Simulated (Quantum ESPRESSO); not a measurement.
A calculation with Quantum ESPRESSO 7.5 of Ag2O (native input, structure typed inline):

Contents of pw.in:

```
&CONTROL
  calculation = 'scf'
  prefix = 'pwscf'
  outdir = './tmp'
  pseudo_dir = './pseudo'
  tprnfor = .true.
  tstress = .true.
  disk_io = 'nowf'
/
&SYSTEM
  ibrav = 0
  nat = 3
  ntyp = 2
  ecutwfc = 60
  ecutrho = 440
  nbnd = 31
  occupations = 'smearing'
  smearing = 'fd'
  degauss = 0.00367493
/
&ELECTRONS
  conv_thr = 6d-10
  electron_maxstep = 120
  mixing_beta = 0.5
/
ATOMIC_SPECIES
Ag   107.8682 Ag_ONCV_PBE-1.0.oncvpsp.upf
O     15.9990 O.pbe-n-kjpaw_psl.0.1.UPF
CELL_PARAMETERS angstrom
   3.2154680117    0.0000000000    0.0000000000
  -1.6077340058    2.7846769832    0.0000000000
   0.0000000000    0.0000000000    4.9885470000
ATOMIC_POSITIONS crystal
Ag     0.3333333333    0.6666666667    0.7126210000
Ag     0.6666666667    0.3333333333    0.2873790000
O      0.0000000000    0.0000000000    0.0000000000
K_POINTS automatic
10 10 6 0 0 0
```

Potentials or basis: SSSP 1.3 efficiency PBE.

Run with:

```console
$ OMP_NUM_THREADS=1 mpirun -n 2 pw.x -nk 2 -in pw.in > pw.out
```

The cell comes from a database or a generator and needn't be the stable form of this composition.

Question: Write the same calculation in another form: ASE script, structure from a P1 CIF.

Answer: As run:

run.py

```python
import numpy as np
from ase.calculators.espresso import Espresso, EspressoProfile
from ase.io import read

atoms = read('Ag2O.cif')

input_data = {
    'control': {'calculation': 'scf', 'prefix': 'pwscf', 'outdir': './tmp', 'tprnfor': True, 'tstress': True, 'disk_io': 'nowf'},
    'system': {'ecutwfc': 60.0, 'ecutrho': 440.0, 'nbnd': 31, 'occupations': 'smearing', 'smearing': 'fd', 'degauss': 0.00367493},
    'electrons': {'conv_thr': 6e-10, 'electron_maxstep': 120, 'mixing_beta': 0.5},
}
pseudopotentials = {'Ag': 'Ag_ONCV_PBE-1.0.oncvpsp.upf', 'O': 'O.pbe-n-kjpaw_psl.0.1.UPF'}
profile = EspressoProfile(command='mpirun -n 2 pw.x -nk 2', pseudo_dir='pseudo')
dft = Espresso(profile=profile, input_data=input_data, pseudopotentials=pseudopotentials, kpts=(10, 10, 6), koffset=(0, 0, 0))
atoms.calc = dft

print(f'energy {atoms.get_potential_energy():.8f} eV')
print('forces (eV/A)')
print(np.round(atoms.get_forces(), 6))
print('stress (eV/A^3, Voigt)')
print(np.round(atoms.get_stress(), 8))
print(f'Fermi level {dft.get_fermi_level():.4f} eV')
```

File Ag2O.cif:

```cif
data_Ag2O
_cell_length_a 3.21546801
_cell_length_b 3.21546801
_cell_length_c 4.98854700
_cell_angle_alpha 90.00000000
_cell_angle_beta 90.00000000
_cell_angle_gamma 120.00000000
_space_group_name_H-M_alt 'P1'
_space_group_name_Hall 'P 1'
_space_group_IT_number 1
loop_
_space_group_symop_operation_xyz
'x,y,z'
loop_
_atom_site_label
_atom_site_type_symbol
_atom_site_symmetry_multiplicity
_atom_site_Wyckoff_symbol
_atom_site_fract_x
_atom_site_fract_y
_atom_site_fract_z
_atom_site_occupancy
Ag1 Ag 1 a 0.3333333333 0.6666666667 0.7126210000 1
Ag2 Ag 1 a 0.6666666667 0.3333333333 0.2873790000 1
O1 O 1 a 0.0000000000 0.0000000000 0.0000000000 1
```

Potentials or basis: SSSP 1.3 efficiency PBE.

Command:

```console
$ OMP_NUM_THREADS=1 python run.py
```

Both were run:

|  | native input, structure typed inline | ASE script, structure from a P1 CIF |
| --- | --- | --- |
| Pressure | -1.2 GPa | -1.2 GPa |
| Largest force | 0.024 eV/Å | 0.024 eV/Å |
| Band gap on the k mesh | none (metal or under the smearing width) | none (metal or under the smearing width) |

Keys that steer only the numerical path or the files written may differ.

Time and hardware: of two timed runs behind this (PBE single point; inputs of 3 atoms), the shorter took 27 s of wall time and the longer 30 s, on 2 MPI ranks of Intel Xeon Platinum 8375C (Ice Lake). The hosts were shared, so the times are rough.
